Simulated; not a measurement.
Runs of the program on Ga. It takes space group Cmce (No. 64, orthorhombic). The conventional cell has a = 4.523 Å, b = 7.661 Å, c = 4.524 Å, α = 90.00°, β = 90.00°, γ = 90.00°. Ga (site symmetry m) is surrounded by 7 Ga at 2.48 to 2.79 Å.

| level | cutoff (eV) | pressure (GPa) | largest force (eV/Å) |
| --- | --- | --- | --- |
| PBEsol | 287 | (a) | 0.12 |
| r2SCAN | 287 | -1.3 | 0.14 |
| LDA | 288 | -3.6 | 0.14 |
| PBE | 287 | (b) | 0.10 |

Alike in all rows: task band structure; potentials or basis all-electron LAPW, scalar-relativistic; no spin polarisation; cell as given; k mesh 7 × 7 × 6; smearing fermi-dirac 0.05 eV; basis error allowed 0.002 eV/atom.

Question: Estimate the missing entries.

Answer: (a) -1.5; (b) 1.9.

Run times: 4 timed runs behind this (inputs of 4 atoms) took 39 to 46 s of wall time each, on 2 threads of Arm Neoverse V1. The hosts were shared with other jobs. The program was a development build.
